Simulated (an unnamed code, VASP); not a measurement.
Two plane-wave programs on HgSe

```
CELL_PARAMETERS angstrom
0.00000 3.03900 3.03900
3.03900 0.00000 3.03900
3.03900 3.03900 0.00000
ATOMIC_POSITIONS crystal
Hg 0.00000 0.00000 0.00000
Se 0.25000 0.25000 0.25000
```

Alike in both runs: task single point; functional LDA; k mesh 8 × 8 × 8; occupations gaussian, width 0.05 eV; no spin polarisation.

|  | VASP | unnamed code |
| --- | --- | --- |
| version | VASP 6.6.1 | unnamed code |
| potentials or method | VASP PAW LDA potentials, release 64 (Hg, Se) | unnamed-code PAW |
| plane-wave cutoff (eV) | 520 | 420 |
| valence electrons in the cell | 18 | 36 |

The unnamed code gave:

* gap on the k mesh at the Fermi level (eV): none
* pressure (GPa): -0.4

Q: Estimate VASP's values.

A: gap on the k mesh at the Fermi level (eV): none; pressure (GPa): 0.1.

A gap of «none» marks a metal or a gap that the smearing closes. The two sets of potentials don't hold the same shells in valence.

Caveats: the PAW data sets come from PBE, with cores solved anew for the run's functional, which leaves a small shift of forces and pressure (unnamed code). Spin-orbit coupling is left out, which matters for the levels of Hg.

Run times:

- unnamed code: 1.6 s of wall time on 2 threads of an Arm Neoverse V1, started by `dft run input.yaml --threads 2 --pin off --max-ram 5632MiB --backend cpu --events-out ev --progress --plain --runs-dir out`.

Each run was timed once on a host shared with other jobs, which can slow it. A time includes anything else that the run computed. The unnamed code was a development build.
